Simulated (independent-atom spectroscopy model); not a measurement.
## Neutron scattering length density of Cs₂SnH₆O₁₂

Material: Cs₂SnH₆O₁₂, density 3.543 g/cm³ (from a DFT-relaxed cell). Computed from tabulated neutron scattering lengths and cross sections; absorption goes as the wavelength, and magnetic scattering is left out.

Wavelength 1.54 Å, hydrogen as deuterium at the same cell volume (the density given is that of the natural compound).

| Item | Value |
| --- | --- |
| Scattering length density | 4.64 × 10⁻⁶ Å⁻² |
| Critical q | 0.0153 Å⁻¹ |
| Absorption coefficient | 0.184 cm⁻¹ |
| Incoherent coefficient | 0.0467 cm⁻¹ |
| N × coherent cross section (no crystal structure) | 0.354 cm⁻¹ |
| 1/e length, absorption and incoherent | 43.4 mm |
| X-ray scattering length density at Cu Kα (rₑNΣf₁, Henke) | 27.0 × 10⁻⁶ Å⁻² |
